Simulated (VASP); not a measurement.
The system is BaZn.

```
CELL_PARAMETERS angstrom
4.07851 0.00000 0.00000
0.00000 4.07851 0.00000
0.00000 0.00000 4.07851
ATOMIC_POSITIONS crystal
Ba 0.00000 0.00000 0.00000
Zn 0.50000 0.50000 0.50000
```

The cell comes from a database or a generator and needn't be the stable form of this composition.

```yaml
Program: VASP 6.6.1
Task: relaxation of cell and atoms
Functional: PBEsol
Potentials_or_basis: VASP PAW PBE potentials, release 64 (Ba_sv, Zn)
Cutoff: 600 eV
k_mesh: 7 × 7 × 7
Occupations: fermi-dirac, width 0.1 eV
Spin: no spin polarisation
```

At the start: pressure -1.0 GPa; volume 33.92 Å³/atom.

How do energy, volume and symmetry change on relaxing?

Over 3 steps the energy falls by 5.1 meV/atom and the volume is 32.42 Å³/atom (-4.4 %); space group Pm-3m (No. 221, to 0.05 Å).

The path:
| step | energy change (eV) | largest force (eV/Å) | pressure (GPa) | volume (Å³) |
| --- | --- | --- | --- | --- |
| 1 | 0.0000 | 0.0000 | -1.02 | 67.84 |
| 2 | -0.0092 | 0.0000 | -0.35 | 65.74 |
| 3 | -0.0102 | 0.0000 | 0.00 | 64.83 |

Final structure:
```
Ba Zn
1.0
     4.01726    0.00000    0.00000
     0.00000    4.01726    0.00000
     0.00000    0.00000    4.01726
Ba Zn
1 1
Cartesian
  0.0000 0.0000 0.0000
  2.0086 2.0086 2.0086
```

Caveat: the PAW data sets were made with another functional, which shifts forces and pressure a little.

The PBEsol cell relaxation behind this (2 atoms in its input) needed 40 s of wall time on one MPI rank of Intel Xeon 6975P-C (Granite Rapids). Command: `mpirun -np 1 vasp_std > vasp.out`. The host was shared with other jobs, which can slow a run.
